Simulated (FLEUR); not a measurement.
# Ni3Pt (Pm-3m) in FLEUR: further runs

One crystal, Ni3Pt, is run at these levels: r2SCAN; tasks: band structure, equation of state.

Program: FLEUR MaX-R8.1 (later development tree). These are calculated values, not measurements. Logs are shortened: lines on timing, memory, paths and dates and some standing lists are left out, and cuts for length are marked.

### Step 1. Starting point

The structure is cubic, space group Pm-3m (No. 221). Conventional cell: a = 3.625 Å, b = 3.625 Å, c = 3.625 Å, α = 90.00°, β = 90.00°, γ = 90.00°. Pt (site symmetry m-3m) is surrounded by 12 Ni at 2.56 Å. Ni (site symmetry 4/mmm) has 4 Pt at 2.56 Å and 8 Ni at 2.56 Å as nearest neighbours.

The cell comes from a database or a generator and needn't be the stable form of this composition.

### Step 2. Band structure, r2SCAN, collinear spin, ferromagnetic start

inp.xml reads:

```xml
<?xml version="1.0" encoding="UTF-8" standalone="no"?>
<fleurInput fleurInputVersion="0.39">
   <comment>
      Ni3Pt                                                                                               
   </comment>
   <calculationSetup>
      <cutoffs Kmax="5.0" Gmax="15.5" GmaxXC="15.5" numbands="0"/>
      <scfLoop itmax="80" minDistance="0.0001" maxIterBroyd="30" imix="Anderson" alpha="0.05" precondParam="0.0" spinf="2.0" sdNocoIR="T"/>
      <coreElectrons ctail="F" frcor="F" kcrel="0" coretail_lmax="0"/>
      <xcFunctional name="LibXC" relativisticCorrections="F">
         <LibXCName exchange="mgga_x_r2scan" correlation="mgga_c_r2scan"/>
         <AuxGGA exchange="117" correlation="130"/>
      </xcFunctional>
      <magnetism jspins="2"/>
      <soc l_soc="F" theta="0.0" phi="0.0" spav="F"/>
      <expertModes spex="0" secvar="F"/>
      <geometryOptimization l_f="F" forcealpha="1.0" forcemix="BFGS" epsdisp="0.00001" epsforce="0.00001"/>
      <ldaU l_linMix="F" mixParam="0.05" spinf="1.0"/>
   </calculationSetup>
   <cell>
      <bzIntegration valenceElectrons="72.0" mode="hist" fermiSmearingEnergy="0.00183747">
         <kPointListSelection listName="default-1"/>
         <!-- k-points included here -->
         <xi:include xmlns:xi="http://www.w3.org/2001/XInclude" href="kpts.xml"> </xi:include>
[... 39 lines left out ...]
         <lo type="SCLO" l="0" n="3" eDeriv="0"/>
         <lo type="SCLO" l="1" n="3" eDeriv="0"/>
         <lo type="SCLO" l="1" n="3" eDeriv="1"/>
         <lo type="SCLO" l="2" n="3" eDeriv="2"/>
         <lo type="SCLO" l="3" n="4" eDeriv="2"/>
      </species>
   </atomSpecies>
   <atomGroups>
      <atomGroup species="Platinum (Pt)">
         <relPos label="                   1">.0000000000 .0000000000 .0000000000</relPos>
         <force calculate="T" relaxXYZ="TTT"/>
      </atomGroup>
      <atomGroup species="Nickel (Ni1.000">
         <relPos label="                   2">1.000/2.000 1.000/2.000 .0000000000</relPos>
         <relPos label="                   3">.0000000000 1.000/2.000 1.000/2.000</relPos>
         <relPos label="                   4">1.000/2.000 .0000000000 1.000/2.000</relPos>
         <force calculate="T" relaxXYZ="TTT"/>
      </atomGroup>
   </atomGroups>
   <output dos="F" band="F" slice="F">
      <checks vchk="F" cdinf="F"/>
      <bandDOS minEnergy="-.5*Htr" maxEnergy="0.5*Htr" sigma="0.015" storeEVData="T"/>
      <vacuumDOS vacdos="F" integ="F" star="F" nstars="0" locx1="0.0" locy1="0.0" locx2="0.0" locy2="0.0" nstm="0" tworkf="0.0"/>
      <unfoldingBand unfoldBand="F" supercellX="1" supercellY="1" supercellZ="1"/>
      <plotting iplot="0" polar="F">
         <plot TwoD="T" vec1="  1.0  0.0  0.0" vec2="  0.0  1.0  0.0" vec3="  0.0  0.0  1.0" zero="  0.0  0.0  0.0" file="plot"/>
      </plotting>
      <chargeDensitySlicing numkpt="0" minEigenval="0.0" maxEigenval="0.0" nnne="0" pallst="F"/>
      <specialOutput eonly="F"/>
      <moessbauerParams electricFieldGradient="T" isomerShift="T" coreHyperfine="T" valenceHyperfine="T"/>
      <magneticCircularDichroism mcd="F" energyLo="-10.0" energyUp="0.0"/>
   </output>
  <!-- We include the file relax.xml here to enable relaxations (see documentation) -->
  <xi:include xmlns:xi="http://www.w3.org/2001/XInclude" href="relax.xml"> <xi:fallback/> </xi:include>
</fleurInput>
```

crystal.txt reads:

```
Ni3Pt
&input cartesian=F /
3.6245667900  0.0000000000  0.0000000000
0.0000000000  3.6245667900  0.0000000000
0.0000000000  0.0000000000  3.6245667900
1.8897261246
1.0 1.0 1.0

4
78 0.0000000000  0.0000000000  0.0000000000
28 0.5000000000  0.5000000000  0.0000000000 : 1.000
28 0.0000000000  0.5000000000  0.5000000000 : 1.000
28 0.5000000000  0.0000000000  0.5000000000 : 1.000

&kpt div1=7 div2=7 div3=7 gamma=T /
```

inp.xml (bands) reads:

```
<?xml version="1.0" encoding="UTF-8" standalone="no"?>
<fleurInput fleurInputVersion="0.39">
   <comment>
      Ni3Pt                                                                                               
   </comment>
   <calculationSetup>
      <cutoffs Kmax="5.0" Gmax="15.5" GmaxXC="15.5" numbands="0"/>
      <scfLoop itmax="80" minDistance="0.0001" maxIterBroyd="30" imix="Anderson" alpha="0.05" precondParam="0.0" spinf="2.0" sdNocoIR="T"/>
      <coreElectrons ctail="F" frcor="F" kcrel="0" coretail_lmax="0"/>
      <xcFunctional name="LibXC" relativisticCorrections="F">
         <LibXCName exchange="mgga_x_r2scan" correlation="mgga_c_r2scan"/>
         <AuxGGA exchange="117" correlation="130"/>
      </xcFunctional>
      <magnetism jspins="2"/>
      <soc l_soc="F" theta="0.0" phi="0.0" spav="F"/>
      <expertModes spex="0" secvar="F"/>
      <geometryOptimization l_f="F" forcealpha="1.0" forcemix="BFGS" epsdisp="0.00001" epsforce="0.00001"/>
      <ldaU l_linMix="F" mixParam="0.05" spinf="1.0"/>
   </calculationSetup>
   <cell>
      <bzIntegration valenceElectrons="72.0" mode="hist" fermiSmearingEnergy="0.00183747">
         <kPointListSelection listName="path-1"/>
         <!-- k-points included here -->
         <xi:include xmlns:xi="http://www.w3.org/2001/XInclude" href="kpts.xml"> </xi:include>
      </bzIntegration>
[... 38 lines left out ...]
         <lo type="SCLO" l="0" n="3" eDeriv="0"/>
         <lo type="SCLO" l="1" n="3" eDeriv="0"/>
         <lo type="SCLO" l="1" n="3" eDeriv="1"/>
         <lo type="SCLO" l="2" n="3" eDeriv="2"/>
         <lo type="SCLO" l="3" n="4" eDeriv="2"/>
      </species>
   </atomSpecies>
   <atomGroups>
      <atomGroup species="Platinum (Pt)">
         <relPos label="                   1">.0000000000 .0000000000 .0000000000</relPos>
         <force calculate="T" relaxXYZ="TTT"/>
      </atomGroup>
      <atomGroup species="Nickel (Ni1.000">
         <relPos label="                   2">1.000/2.000 1.000/2.000 .0000000000</relPos>
         <relPos label="                   3">.0000000000 1.000/2.000 1.000/2.000</relPos>
         <relPos label="                   4">1.000/2.000 .0000000000 1.000/2.000</relPos>
         <force calculate="T" relaxXYZ="TTT"/>
      </atomGroup>
   </atomGroups>
   <output dos="F" band="T" slice="F">
      <checks vchk="F" cdinf="F"/>
      <bandDOS minEnergy="-.5*Htr" maxEnergy="0.5*Htr" sigma="0.015" storeEVData="T"/>
      <vacuumDOS vacdos="F" integ="F" star="F" nstars="0" locx1="0.0" locy1="0.0" locx2="0.0" locy2="0.0" nstm="0" tworkf="0.0"/>
      <unfoldingBand unfoldBand="F" supercellX="1" supercellY="1" supercellZ="1"/>
      <plotting iplot="0" polar="F">
         <plot TwoD="T" vec1="  1.0  0.0  0.0" vec2="  0.0  1.0  0.0" vec3="  0.0  0.0  1.0" zero="  0.0  0.0  0.0" file="plot"/>
      </plotting>
      <chargeDensitySlicing numkpt="0" minEigenval="0.0" maxEigenval="0.0" nnne="0" pallst="F"/>
      <specialOutput eonly="F"/>
      <moessbauerParams electricFieldGradient="T" isomerShift="T" coreHyperfine="T" valenceHyperfine="T"/>
      <magneticCircularDichroism mcd="F" energyLo="-10.0" energyUp="0.0"/>
   </output>
  <!-- We include the file relax.xml here to enable relaxations (see documentation) -->
  <xi:include xmlns:xi="http://www.w3.org/2001/XInclude" href="relax.xml"> <xi:fallback/> </xi:include>
</fleurInput>
```

Potentials or basis: all-electron, FLAPW.

Command:

```
> inpgen -f crystal.txt -profile fastHighL
> # inp.xml edited to the form shown
> fleur_MPI
> fleur_MPI   # second run, on inp.xml (bands)
```

The program printed:

```text
Welcome to FLEUR        (www.flapw.de)
      MaX-Release 8.1          (www.max-centre.eu)
 func_ids         498         497         498         497
 MetaGGA potential functional detected - V_tau will be computed
 Auxiliary Potential for radial basis: exchange=         117  correlation=         130
The functional 'Re-regularized SCAN exchange by Furness et al' is an exchange functional, it belongs to the 'MGGA' family and is defined in the reference(s):
[1] J. W. Furness, A. D. Kaplan, J. Ning, J. P. Perdew, and J. Sun.,  J. Phys. Chem. Lett. 11, 8208-8215 (2020)
[2] J. W. Furness, A. D. Kaplan, J. Ning, J. P. Perdew, and J. Sun.,  J. Phys. Chem. Lett. 11, 9248-9248 (2020)
The functional 'Re-regularized SCAN correlation by Furness et al' is a correlation functional, it belongs to the 'MGGA' family and is defined in the reference(s):
[1] J. W. Furness, A. D. Kaplan, J. Ning, J. P. Perdew, and J. Sun.,  J. Phys. Chem. Lett. 11, 8208-8215 (2020)
[2] J. W. Furness, A. D. Kaplan, J. Ning, J. P. Perdew, and J. Sun.,  J. Phys. Chem. Lett. 11, 9248-9248 (2020)
 Using same functional for VXC and EXC

 ========== k-point set info ==========
 Selected k-point list: default-1
 k-point list type: mesh
 7 x 7 x 7
 Number of k points: 20

 ------------Calculation Setup---------------------------
 Number of MPI-tasks      :            1
 Number of PE/node        :            1
 Number of OMP-threads    :            1
 Most efficient MPI parallelization for:
           1           2           4           5          10          20
 Additional eigenvalue parallelization possible
 Number of basis functions:          831
 Approximate size of matrices (H+S) per k-point:         0.010 GB
 --------------------------------------------------------
The functional 'Hammer, Hansen, and Norskov' is an exchange functional, it belongs to the 'GGA' family and is defined in the reference(s):
[... 6 lines left out ...]
 Reset of history
 Reset of history
 Iteration:     1   Distance:      71.49311230 me/bohr^3
The functional 'Hammer, Hansen, and Norskov' is an exchange functional, it belongs to the 'GGA' family and is defined in the reference(s):
[1] B. Hammer, L. B. Hansen, and J. K. Nørskov.,  Phys. Rev. B 59, 7413 (1999)
The functional 'Perdew, Burke & Ernzerhof' is a correlation functional, it belongs to the 'GGA' family and is defined in the reference(s):
[1] J. P. Perdew, K. Burke, and M. Ernzerhof.,  Phys. Rev. Lett. 77, 3865 (1996)
[2] J. P. Perdew, K. Burke, and M. Ernzerhof.,  Phys. Rev. Lett. 78, 1396 (1997)
 Using same functional for VXC and EXC
 Iteration:     2   Distance:      56.36114114 me/bohr^3
The functional 'Hammer, Hansen, and Norskov' is an exchange functional, it belongs to the 'GGA' family and is defined in the reference(s):
[1] B. Hammer, L. B. Hansen, and J. K. Nørskov.,  Phys. Rev. B 59, 7413 (1999)
The functional 'Perdew, Burke & Ernzerhof' is a correlation functional, it belongs to the 'GGA' family and is defined in the reference(s):
[1] J. P. Perdew, K. Burke, and M. Ernzerhof.,  Phys. Rev. Lett. 77, 3865 (1996)
[2] J. P. Perdew, K. Burke, and M. Ernzerhof.,  Phys. Rev. Lett. 78, 1396 (1997)
 Using same functional for VXC and EXC
 Iteration:     3   Distance:      51.21542752 me/bohr^3
The functional 'Hammer, Hansen, and Norskov' is an exchange functional, it belongs to the 'GGA' family and is defined in the reference(s):
[1] B. Hammer, L. B. Hansen, and J. K. Nørskov.,  Phys. Rev. B 59, 7413 (1999)
The functional 'Perdew, Burke & Ernzerhof' is a correlation functional, it belongs to the 'GGA' family and is defined in the reference(s):
[1] J. P. Perdew, K. Burke, and M. Ernzerhof.,  Phys. Rev. Lett. 77, 3865 (1996)
[2] J. P. Perdew, K. Burke, and M. Ernzerhof.,  Phys. Rev. Lett. 78, 1396 (1997)
 Using same functional for VXC and EXC
 Iteration:     4   Distance:      45.08628315 me/bohr^3
The functional 'Hammer, Hansen, and Norskov' is an exchange functional, it belongs to the 'GGA' family and is defined in the reference(s):
[1] B. Hammer, L. B. Hansen, and J. K. Nørskov.,  Phys. Rev. B 59, 7413 (1999)
The functional 'Perdew, Burke & Ernzerhof' is a correlation functional, it belongs to the 'GGA' family and is defined in the reference(s):
[1] J. P. Perdew, K. Burke, and M. Ernzerhof.,  Phys. Rev. Lett. 77, 3865 (1996)
[2] J. P. Perdew, K. Burke, and M. Ernzerhof.,  Phys. Rev. Lett. 78, 1396 (1997)
 Using same functional for VXC and EXC
 Iteration:     5   Distance:      14.87521278 me/bohr^3
The functional 'Hammer, Hansen, and Norskov' is an exchange functional, it belongs to the 'GGA' family and is defined in the reference(s):
[1] B. Hammer, L. B. Hansen, and J. K. Nørskov.,  Phys. Rev. B 59, 7413 (1999)
The functional 'Perdew, Burke & Ernzerhof' is a correlation functional, it belongs to the 'GGA' family and is defined in the reference(s):
[1] J. P. Perdew, K. Burke, and M. Ernzerhof.,  Phys. Rev. Lett. 77, 3865 (1996)
[2] J. P. Perdew, K. Burke, and M. Ernzerhof.,  Phys. Rev. Lett. 78, 1396 (1997)
 Using same functional for VXC and EXC
 Iteration:     6   Distance:       8.13139782 me/bohr^3
The functional 'Hammer, Hansen, and Norskov' is an exchange functional, it belongs to the 'GGA' family and is defined in the reference(s):
[1] B. Hammer, L. B. Hansen, and J. K. Nørskov.,  Phys. Rev. B 59, 7413 (1999)
The functional 'Perdew, Burke & Ernzerhof' is a correlation functional, it belongs to the 'GGA' family and is defined in the reference(s):
[1] J. P. Perdew, K. Burke, and M. Ernzerhof.,  Phys. Rev. Lett. 77, 3865 (1996)
[2] J. P. Perdew, K. Burke, and M. Ernzerhof.,  Phys. Rev. Lett. 78, 1396 (1997)
 Using same functional for VXC and EXC
[... 110 lines left out ...]
[2] J. P. Perdew, K. Burke, and M. Ernzerhof.,  Phys. Rev. Lett. 78, 1396 (1997)
 Using same functional for VXC and EXC
 Iteration:    23   Distance:       0.00170631 me/bohr^3
The functional 'Hammer, Hansen, and Norskov' is an exchange functional, it belongs to the 'GGA' family and is defined in the reference(s):
[1] B. Hammer, L. B. Hansen, and J. K. Nørskov.,  Phys. Rev. B 59, 7413 (1999)
The functional 'Perdew, Burke & Ernzerhof' is a correlation functional, it belongs to the 'GGA' family and is defined in the reference(s):
[1] J. P. Perdew, K. Burke, and M. Ernzerhof.,  Phys. Rev. Lett. 77, 3865 (1996)
[2] J. P. Perdew, K. Burke, and M. Ernzerhof.,  Phys. Rev. Lett. 78, 1396 (1997)
 Using same functional for VXC and EXC
 Iteration:    24   Distance:       0.00047348 me/bohr^3
The functional 'Hammer, Hansen, and Norskov' is an exchange functional, it belongs to the 'GGA' family and is defined in the reference(s):
[1] B. Hammer, L. B. Hansen, and J. K. Nørskov.,  Phys. Rev. B 59, 7413 (1999)
The functional 'Perdew, Burke & Ernzerhof' is a correlation functional, it belongs to the 'GGA' family and is defined in the reference(s):
[1] J. P. Perdew, K. Burke, and M. Ernzerhof.,  Phys. Rev. Lett. 77, 3865 (1996)
[2] J. P. Perdew, K. Burke, and M. Ernzerhof.,  Phys. Rev. Lett. 78, 1396 (1997)
 Using same functional for VXC and EXC
 Iteration:    25   Distance:       0.00016763 me/bohr^3
The functional 'Hammer, Hansen, and Norskov' is an exchange functional, it belongs to the 'GGA' family and is defined in the reference(s):
[1] B. Hammer, L. B. Hansen, and J. K. Nørskov.,  Phys. Rev. B 59, 7413 (1999)
The functional 'Perdew, Burke & Ernzerhof' is a correlation functional, it belongs to the 'GGA' family and is defined in the reference(s):
[1] J. P. Perdew, K. Burke, and M. Ernzerhof.,  Phys. Rev. Lett. 77, 3865 (1996)
[2] J. P. Perdew, K. Burke, and M. Ernzerhof.,  Phys. Rev. Lett. 78, 1396 (1997)
 Using same functional for VXC and EXC
 Iteration:    26   Distance:       0.00012507 me/bohr^3
The functional 'Hammer, Hansen, and Norskov' is an exchange functional, it belongs to the 'GGA' family and is defined in the reference(s):
[1] B. Hammer, L. B. Hansen, and J. K. Nørskov.,  Phys. Rev. B 59, 7413 (1999)
The functional 'Perdew, Burke & Ernzerhof' is a correlation functional, it belongs to the 'GGA' family and is defined in the reference(s):
[1] J. P. Perdew, K. Burke, and M. Ernzerhof.,  Phys. Rev. Lett. 77, 3865 (1996)
[2] J. P. Perdew, K. Burke, and M. Ernzerhof.,  Phys. Rev. Lett. 78, 1396 (1997)
 Using same functional for VXC and EXC
 Iteration:    27   Distance:       0.00004910 me/bohr^3

 ********************************************************************
 Run finished successfully
 Stop message:
   all done
 ********************************************************************
```

Wall time 6.7 min (1 thread of AMD EPYC 7R43 (Zen 3), shared host); peak memory 0.15 GiB.

What came out:

- Free energy: -626079.0460 eV
- Band gap along the path: none (metal or under the smearing width)
- Net moment: 2.90 μB per cell
- Site moments: Pt +0.35; Ni +0.94 μB
- Valence electrons inside the program's atomic spheres: Pt 16.85; Ni 16.22 (radii Pt 2.53, Ni 1.96 bohr)

Levels at the corners of the path, in eV from the Fermi level:
Spin up:
```
point  band 35  band 36  band 37  band 38  band 39  band 40
    Γ    -0.41    -0.41    -0.41     2.19     2.19     2.19
    X    -1.54    -1.27    -1.21    -0.45     7.48     7.48
    M    -1.90    -1.90     0.27     0.27     0.81     2.02
    Γ    -0.41    -0.41    -0.41     2.19     2.19     2.19
    R    -0.83    -0.83    -0.71    -0.40    -0.40    -0.40
    X    -1.54    -1.27    -1.21    -0.45     7.48     7.48
    M    -1.90    -1.90     0.27     0.27     0.81     2.02
    R    -0.83    -0.83    -0.71    -0.40    -0.40    -0.40
```
Spin down:
| point | band 31 | band 32 | band 33 | band 34 | band 35 | band 36 | band 37 | band 38 |
| --- | --- | --- | --- | --- | --- | --- | --- | --- |
| Γ | 0.06 | 0.41 | 0.41 | 0.41 | 1.03 | 1.03 | 1.03 | 1.95 |
| X | -0.90 | -0.90 | -0.69 | -0.69 | -0.61 | -0.53 | 0.41 | 1.02 |
| M | -1.38 | -1.38 | -0.58 | -0.58 | -0.50 | -0.46 | 1.29 | 1.29 |
| Γ | 0.06 | 0.41 | 0.41 | 0.41 | 1.03 | 1.03 | 1.03 | 1.95 |
| R | -0.57 | -0.57 | 0.03 | 0.03 | 0.03 | 0.31 | 0.31 | 0.31 |
| X | -0.90 | -0.90 | -0.69 | -0.69 | -0.61 | -0.53 | 0.41 | 1.02 |
| M | -1.38 | -1.38 | -0.58 | -0.58 | -0.50 | -0.46 | 1.29 | 1.29 |
| R | -0.57 | -0.57 | 0.03 | 0.03 | 0.03 | 0.31 | 0.31 | 0.31 |

Core levels (eV from the Fermi level):
```
atom                                                                                                                                                                                                                                     levels
1 Pt  1s1/2 -78314.7, 2s1/2 -13744.4, 2p1/2 -13170.0, 2p3/2 -11440.9, 3s1/2 -3225.7, 3p1/2 -2968.6, 3p3/2 -2588.4, 4s1/2 -690.7, 3d3/2 -2161.6, 3d5/2 -2079.7, 4p1/2 -581.7, 4p3/2 -491.2, 4d3/2 -313.0, 4d5/2 -296.1, 4f5/2 -68.5, 4f7/2 -65.1
2 Ni                                                                                                                                                                                    1s1/2 -8203.2, 2s1/2 -973.8, 2p1/2 -848.0, 2p3/2 -830.5
3 Ni                                                                                                                                                                                    1s1/2 -8203.2, 2s1/2 -973.8, 2p1/2 -848.0, 2p3/2 -830.5
4 Ni                                                                                                                                                                                    1s1/2 -8203.2, 2s1/2 -973.8, 2p1/2 -848.0, 2p3/2 -830.5
```

Caveat: the meta-GGA is that of a development version, with a GGA for the radial functions and cores and without core tails; spin-orbit coupling is left out, which moves the levels of the heavy elements.

(Continued in part 2 of 2.)
